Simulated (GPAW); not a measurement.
Runs of GPAW 26.7.0 on BN. Symmetry: F-43m, No. 216, cubic system. The conventional cell has a = 3.626 Å, b = 3.626 Å, c = 3.626 Å, α = 90.00°, β = 90.00°, γ = 90.00°. Around N (site symmetry -43m) lie 4 B at 1.57 Å. B (site symmetry -43m) has 4 N at 1.57 Å as nearest neighbours. The cell is a database's computed one.

```tsv
level	potentials or basis	eigensolver	gap on the mesh (eV)	pressure (GPa)	relaxed volume (Å³/atom)
RPBE	the program's PAW data sets (release 1.2.1) made for this functional, pw	-	4.56	0.0	6.03
revPBE	the program's PAW data sets (release 1.2.1) made for this functional, pw	-	4.55	0.0	(b)
BLYP	PAW data sets generated in the run's folder for this functional, pw	davidson	4.91	0.1	6.04
PBE	GPAW PAW data sets (gpaw-data 1.2.1), pw	-	4.54	0.0	5.93
r2SCAN	GPAW PAW data sets (gpaw-data 1.2.1), pw	-	(a)	0.1	5.86
```

Alike in all rows: task relaxation of cell and atoms; no spin polarisation; cell relaxed; k mesh 13 × 13 × 13; cutoff (eV) 800; smearing fermi-dirac 0.05 eV.

Q: Estimate the missing entries.

A: (a) 5.09; (b) 6.01.

Caveats: the real-space grid changes only in steps as the cell moves; an odd mesh through Γ misses points on the zone boundary, where band edges often lie; the PAW data sets were made with another functional, which shifts forces and pressure a little (some runs).

Wall time of the runs with 2 atoms in the input: BLYP cell relaxation, 29 s; revPBE cell relaxation, 30 s; PBE cell relaxation, 30 s; RPBE cell relaxation, 31 s; r2SCAN cell relaxation, 2.3 min. They ran on one thread of Arm Neoverse V2. This isn't a like-for-like benchmark. The hosts were shared, so the times are rough.
